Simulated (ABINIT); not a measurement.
# HfN (Fm-3m) in ABINIT: notebook

Runs on HfN. Level: PBE. Tasks: relaxation of cell and atoms, single point.

Everything below comes from runs of ABINIT 10.8.3 (patched build). Logs are shortened: lines on timing, memory, paths and dates and some standing lists are left out, and cuts for length are marked. The log counts tension as positive stress, the text compression.

## (1) Starting point

It takes space group Fm-3m (No. 225, cubic). The conventional cell has a = 4.512 Å, b = 4.512 Å, c = 4.512 Å, α = 90.00°, β = 90.00°, γ = 90.00°. Hf (site symmetry m-3m) is surrounded by 6 N at 2.26 Å. Around N (site symmetry m-3m) lie 6 Hf at 2.26 Å.

## (2) Relaxation of cell and atoms, PBE

File run.abi:

```
# Pseudopotentials
pp_dirpath "./"
pseudos "Hf.upf, N.upf"

# Structure
acell 3*1.0 Angstrom
rprim
     0.0000000000     2.2560000000     2.2560000000
     2.2560000000     0.0000000000     2.2560000000
     2.2560000000     2.2560000000     0.0000000000
ntypat 2
znucl 72 7
natom 2
typat 1 2
chkprim 0
chksymtnons 0
tolsym 1.0e-6
xred
            0.0            0.0            0.0
            1/2            1/2            1/2

# Plane-wave basis
ecut 42.0
ecutsm 0.5

# k points
kptopt 1
ngkpt 8 8 8
nshiftk 1
shiftk 0.0 0.0 0.0

# Exchange and correlation
ixc 11

# Bands and occupations
nband 13
occopt 3
tsmear 0.05 eV

# SCF cycle
nstep 80
tolvrs 1.0e-12

# Output
iomode 3
prteig 0
prtebands 0
prtwf 0
prtden 0

# Relaxation
ionmov 2
optcell 2
ntime 50
tolmxf 2.0e-5
dilatmx 1.08
```

Potentials or basis: PseudoDojo NC SR PBE v0.4.1 standard.

Command:

```sh
abinit run.abi > log 2>&1
```

run.abo:

```text
.Version 10.8.3 of ABINIT
 Symmetries : space group Fm -3 m (#225); Bravais cF (face-center cubic)
================================================================================
 Values of the parameters that define the memory need of the present run
     intxc =       0    ionmov =       2      iscf =       7    lmnmax =       8
     lnmax =       8     mgfft =      40  mpssoang =       4    mqgrid =    3001
     natom =       2  nloc_mem =       1    nspden =       1   nspinor =       1
    nsppol =       1      nsym =      48    n1xccc =    2501    ntypat =       2
    occopt =       3   xclevel =       2
       mpw =        2573          nfft =       64000          nkpt =          29
================================================================================
================================================================================

--------------------------------------------------------------------------------
------------- Echo of variables that govern the present computation ------------
--------------------------------------------------------------------------------
 -outvars: echo values of preprocessed input variables --------
            acell      1.8897261259E+00  1.8897261259E+00  1.8897261259E+00 Bohr
              amu      1.78490000E+02  1.40067400E+01
          chkprim           0
      chksymtnons           0
          dilatmx      1.08000000E+00
             ecut      4.20000000E+01 Hartree
           ecutsm      5.00000000E-01 Hartree
           ionmov           2
              ixc          11
         kptrlatt        8    0    0      0    8    0      0    0    8
          kptrlen      4.82328526E+01
            natom           2
            nband          13
            ngfft          40      40      40
             nkpt          29
            nstep          80
             nsym          48
            ntime          50
           ntypat           2
           occopt           3
          optcell           2
           prtden           0
        prtebands           0
           prteig           0
            prtwf           0
            rprim      0.0000000000E+00  2.2560000000E+00  2.2560000000E+00
                       2.2560000000E+00  0.0000000000E+00  2.2560000000E+00
                       2.2560000000E+00  2.2560000000E+00  0.0000000000E+00
          spgroup         225
           tolmxf      2.00000000E-05
           tolsym      1.00000000E-06
           tolvrs      1.00000000E-12
           tsmear      1.83746611E-03 Hartree
            typat      1  2
           xangst      0.0000000000E+00  0.0000000000E+00  0.0000000000E+00
                       2.2560000000E+00  2.2560000000E+00  2.2560000000E+00
            xcart      0.0000000000E+00  0.0000000000E+00  0.0000000000E+00
                       4.2632221400E+00  4.2632221400E+00  4.2632221400E+00
             xred      0.0000000000E+00  0.0000000000E+00  0.0000000000E+00
                       5.0000000000E-01  5.0000000000E-01  5.0000000000E-01
            znucl       72.00000    7.00000

================================================================================

 chkinp: Checking input parameters for consistency.

================================================================================
== DATASET  1 ==================================================================

--- !DatasetInfo
iteration_state: {dtset: 1, }
dimensions: {natom: 2, nkpt: 29, mband: 13, nsppol: 1, nspinor: 1, nspden: 1, mpw: 2573, }
cutoff_energies: {ecut:  42.0, pawecutdg:  -1.0, }
electrons: {nelect:   1.70000000E+01, charge:   0.00000000E+00, occopt:   3.00000000E+00, tsmear:   1.83746611E-03, }
meta: {optdriver: 0, ionmov: 2, optcell: 2, iscf: 7, paral_kgb: 0, }
...

 Exchange-correlation functional for the present dataset will be:
  GGA: Perdew-Burke-Ernzerhof functional - ixc=11
  J.P.Perdew, K.Burke, M.Ernzerhof, PRL 77, 3865 (1996)

 Real(R)+Recip(G) space primitive vectors, cartesian coordinates (Bohr,Bohr^-1):
 R(1)=  0.0000000  4.2632221  4.2632221  G(1)= -0.1172822  0.1172822  0.1172822
 R(2)=  4.2632221  0.0000000  4.2632221  G(2)=  0.1172822 -0.1172822  0.1172822
 R(3)=  4.2632221  4.2632221  0.0000000  G(3)=  0.1172822  0.1172822 -0.1172822
 Unit cell volume ucvol=  1.5496866E+02 bohr^3
 Angles (23,13,12)=  6.00000000E+01  6.00000000E+01  6.00000000E+01 degrees

 getcut: wavevector=  0.0000  0.0000  0.0000  ngfft=  40  40  40
         ecut(hartree)=     48.989   => boxcut(ratio)=   2.10569

--- Pseudopotential description ------------------------------------------------
- pspini: atom type   1  psp file is ./Hf.upf
  72.00000  12.00000  171031                  znucl, zion, pspdat
12 -101130 3 -1 1656                          pspcod,pspxc,lmax,lloc,mmax
     nproj     2     2     2     2

- pspini: atom type   2  psp file is ./N.upf
   7.00000   5.00000  171031                  znucl, zion, pspdat
12 -101130 1 -1 1058                          pspcod,pspxc,lmax,lloc,mmax
     nproj     2     2     0     0

   4.61619210E+02                                ecore*ucvol(ha*bohr**3)
--------------------------------------------------------------------------------

================================================================================

=== [ionmov= 2] Broyden-Fletcher-Goldfarb-Shanno method (forces)
================================================================================

--- Iteration: ( 1/50) Internal Cycle: (1/1)
--------------------------------------------------------------------------------

---SELF-CONSISTENT-FIELD CONVERGENCE--------------------------------------------

--- !BeginCycle
iteration_state: {dtset: 1, itime: 1, icycle: 1, }
solver: {iscf: 7, nstep: 80, nline: 4, wfoptalg: 0, }
tolerances: {tolvrs: 1.00E-12, }
...

     iter   Etot(hartree)      deltaE(h)  residm     vres2
 ETOT  1  -66.732455263962    -6.673E+01 1.406E-01 1.123E+03
 ETOT  2  -66.617817022067     1.146E-01 1.395E-02 1.939E+03
 ETOT  3  -66.909537848877    -2.917E-01 1.353E-02 9.759E+00
 ETOT  4  -66.911371453389    -1.834E-03 7.322E-03 2.640E-01
 ETOT  5  -66.911415661999    -4.421E-05 1.109E-03 6.237E-03
 ETOT  6  -66.911416893782    -1.232E-06 3.274E-03 1.795E-04
 ETOT  7  -66.911416906757    -1.298E-08 2.641E-04 1.153E-05
 ETOT  8  -66.911416908955    -2.198E-09 6.397E-04 8.756E-08
 ETOT  9  -66.911416908966    -1.064E-11 1.091E-04 3.309E-10
 ETOT 10  -66.911416908965     5.400E-13 2.990E-04 1.559E-11
 ETOT 11  -66.911416908967    -1.918E-12 8.871E-05 6.426E-13
[... 338 lines left out ...]
 Gradient of E wrt nuclear positions in reduced coordinates (gred)
  0.00000000000000E+00  0.00000000000000E+00  0.00000000000000E+00
  0.00000000000000E+00  0.00000000000000E+00  0.00000000000000E+00
 Scale of Primitive Cell (acell) [bohr]
  6.07376720348381E+00  6.07376720348381E+00  6.07376720348381E+00
 Real space primitive translations (rprimd) [bohr]
  0.00000000000000E+00  4.29480197693186E+00  4.29480197693186E+00
  4.29480197693186E+00  0.00000000000000E+00  4.29480197693186E+00
  4.29480197693186E+00  4.29480197693186E+00  0.00000000000000E+00
 Unitary Cell Volume (ucvol) [Bohr^3]=  1.58438028141575E+02
 Angles (23,13,12)= [degrees]
  6.00000000000000E+01  6.00000000000000E+01  6.00000000000000E+01
 Lengths [Bohr]
  6.07376720348381E+00  6.07376720348381E+00  6.07376720348381E+00
 Stress tensor in cartesian coordinates (strten) [Ha/bohr^3]
 -3.92414711489208E-09  0.00000000000000E+00  0.00000000000000E+00
  0.00000000000000E+00 -3.92414711489208E-09  0.00000000000000E+00
  0.00000000000000E+00  0.00000000000000E+00 -3.92414711836153E-09
 Total energy (etotal) [Ha]= -6.69117738608321E+01

 Difference of energy with previous step (new-old):
           Absolute (Ha)=-6.61194E-09
           Relative     =-9.88158E-11

 At Broyd/MD step   4, gradients are converged :
  max grad (force/stress) = 3.9241E-07 < tolmxf= 2.0000E-05 ha/bohr (free atoms)

================================================================================

 ----iterations are completed or convergence reached----

 Mean square residual over all n,k,spin=   10.446E-13; max=  39.145E-11
 reduced coordinates (array xred) for    2 atoms
       0.000000000000      0.000000000000      0.000000000000
       0.500000000000      0.500000000000      0.500000000000
 rms dE/dt=  0.0000E+00; max dE/dt=  0.0000E+00; dE/dt below (all hartree)
    1       0.000000000000      0.000000000000      0.000000000000
    2       0.000000000000      0.000000000000      0.000000000000

 cartesian coordinates (angstrom) at end:
    1      0.00000000000000     0.00000000000000     0.00000000000000
    2      2.27271132999166     2.27271132999166     2.27271132999166

 cartesian forces (hartree/bohr) at end:
    1     -0.00000000000000    -0.00000000000000    -0.00000000000000
    2     -0.00000000000000    -0.00000000000000    -0.00000000000000
 frms,max,avg= 0.0000000E+00 0.0000000E+00   0.000E+00  0.000E+00  0.000E+00 h/b

 cartesian forces (eV/Angstrom) at end:
    1     -0.00000000000000    -0.00000000000000    -0.00000000000000
    2     -0.00000000000000    -0.00000000000000    -0.00000000000000
 frms,max,avg= 0.0000000E+00 0.0000000E+00   0.000E+00  0.000E+00  0.000E+00 e/A
 length scales=  6.073767203484  6.073767203484  6.073767203484 bohr
              =  3.214099186233  3.214099186233  3.214099186233 angstroms
 Fermi (or HOMO) energy (hartree) =   0.50575   Average Vxc (hartree)=  -0.48082
 Eigenvalues (hartree) for nkpt=  29  k points:
 kpt#   1, nband= 13, wtk=  0.00195, kpt=  0.0000  0.0000  0.0000 (reduced coord)
  -1.80315   -0.64130   -0.64130   -0.64130   -0.13365    0.39561    0.39561    0.39561
   0.49331    0.49331    0.49331    0.56438    0.57666
      occupation numbers for kpt#   1
   2.00000    2.00000    2.00000    2.00000    2.00000    2.00000    2.00000    2.00000
   1.99771    1.99771    1.99771    0.00000    0.00000
 prteigrs : prtvol=0 or 1, do not print more k-points.

--- !EnergyTerms
iteration_state     : {dtset: 1, itime: 4, icycle: 1, }
comment             : Components of total free energy in Hartree
kinetic             :  2.16424374976774E+01
hartree             :  6.90425933771412E+00
xc                  : -1.74048569042990E+01
Ewald energy        : -5.27154477418933E+01
psp_core            :  2.91356321334329E+00
local_psp           : -3.00119403662163E+01
non_local_psp       :  1.76046087213748E+00
internal            : -6.69115240915362E+01
'-kT*entropy'       : -2.49769295931955E-04
total_energy        : -6.69117738608321E+01
total_energy_eV     : -1.82076212293084E+03
band_energy         : -5.44064456626575E+00
...

 Cartesian components of stress tensor (hartree/bohr^3)
  sigma(1 1)= -3.92414711E-09  sigma(3 2)=  0.00000000E+00
  sigma(2 2)= -3.92414711E-09  sigma(3 1)=  0.00000000E+00
  sigma(3 3)= -3.92414712E-09  sigma(2 1)=  0.00000000E+00

-Cartesian components of stress tensor (GPa)         [Pressure=  1.1545E-04 GPa]
- sigma(1 1)= -1.15452394E-04  sigma(3 2)=  0.00000000E+00
- sigma(2 2)= -1.15452394E-04  sigma(3 1)=  0.00000000E+00
- sigma(3 3)= -1.15452394E-04  sigma(2 1)=  0.00000000E+00

== END DATASET(S) ==============================================================
================================================================================

 -outvars: echo values of variables after computation  --------
            acell      6.0737672035E+00  6.0737672035E+00  6.0737672035E+00 Bohr
           etotal     -6.6911773861E+01
            fcart     -0.0000000000E+00 -0.0000000000E+00 -0.0000000000E+00
                      -0.0000000000E+00 -0.0000000000E+00 -0.0000000000E+00
            rprim      0.0000000000E+00  7.0710678119E-01  7.0710678119E-01
                       7.0710678119E-01  0.0000000000E+00  7.0710678119E-01
                       7.0710678119E-01  7.0710678119E-01  0.0000000000E+00
           strten     -3.9241471149E-09 -3.9241471149E-09 -3.9241471184E-09
                       0.0000000000E+00  0.0000000000E+00  0.0000000000E+00
           xangst      0.0000000000E+00  0.0000000000E+00  0.0000000000E+00
                       2.2727113300E+00  2.2727113300E+00  2.2727113300E+00
             xred      0.0000000000E+00  0.0000000000E+00  0.0000000000E+00
                       5.0000000000E-01  5.0000000000E-01  5.0000000000E-01
 Calculation completed.
```

It took 1.8 min on 1 thread of Arm Neoverse V1, shared host; peak memory 0.09 GiB.

What came out:

```yaml
Free_energy: -1820.7621 eV
Relaxed_volume: 11.74 Å³/atom
Relaxed_cell: a = 3.214 Å, b = 3.214 Å, c = 3.214 Å, α = 60.00°, β = 60.00°, γ = 60.00°
Space_group_after_relaxing_to_0.05_Å: Fm-3m (No. 225)
Energy_gained_by_relaxing: 4.9 meV/atom
Ionic_steps: 4
Pressure_after_relaxing: 0.0 GPa
Band_gap_on_the_k_mesh: none (metal or under the smearing width)
```

The path:
```csv
step,energy change (eV),largest force (eV/Å),pressure (GPa),volume (Å³)
1,0.0000,0.0000,6.17,22.96
2,-0.0095,0.0000,0.89,23.40
3,-0.0097,0.0000,0.03,23.48
4,-0.0097,0.0000,0.00,23.48
```

Final structure:
```
CELL_PARAMETERS angstrom
0.00000 2.27271 2.27271
2.27271 0.00000 2.27271
2.27271 2.27271 0.00000
ATOMIC_POSITIONS crystal
Hf 0.00000 0.00000 0.00000
N 0.50000 0.50000 0.50000
```

## (3) Single point, PBE (cell relaxed)

File run.abi:

```
# Pseudopotentials
pp_dirpath "./"
pseudos "Hf.upf, N.upf"

# Structure
acell 3.2140991862 3.2140991862 3.2140991862 Angstrom
rprim
     0.0000000000     0.7071067812     0.7071067812
     0.7071067812     0.0000000000     0.7071067812
     0.7071067812     0.7071067812     0.0000000000
ntypat 2
znucl 72 7
natom 2
typat 1 2
xred
     0.0000000000     0.0000000000     0.0000000000
     0.5000000000     0.5000000000     0.5000000000
chkprim 0
chksymtnons 0
tolsym 1.0e-6

# Plane-wave basis
ecut 42.0

# k points
kptopt 1
ngkpt 8 8 8
nshiftk 1
shiftk 0.0 0.0 0.0

# Exchange and correlation
ixc 11

# Bands and occupations
nband 13
occopt 3
tsmear 0.05 eV

# SCF cycle
nstep 100
tolvrs 1.0e-10

# Output
iomode 3
prtwf 0
prteig 0
prtebands 0
enunit 2
prtden 1
prtvha 1
prtvclmb 1
prtpot 1
prtelf 1
```

Potentials or basis: PseudoDojo NC SR PBE v0.4.1 standard.

Command:

```sh
abinit run.abi > log 2>&1
```

Run time: 24 s. Hardware: 1 thread of Arm Neoverse V1, shared host; peak memory 0.07 GiB.

The run converged. Its results:

| Item | Value |
| --- | --- |
| Free energy | -1820.7621 eV |
| Pressure | 0.0 GPa |
| Band gap on the k mesh | none (metal or under the smearing width) |
| Valence electrons inside the program's atomic spheres | Hf 8.46; N 5.24 |

Levels at points of the mesh, in eV from the Fermi level:
```
           k point  band 5  band 6  band 7  band 8  band 9  band 10  band 11  band 12  band 13
(0.00, 0.00, 0.00)  -17.40   -3.00   -3.00   -3.00   -0.34    -0.34    -0.34     1.64     1.93
(0.50, 0.00, 0.00)  -14.77   -8.80   -6.12   -6.12    3.17     3.60     3.60     4.33     8.60
(0.50, 0.50, 0.00)  -16.32   -5.44   -3.73   -3.69   -3.69     4.01     5.36     5.39     5.39
```
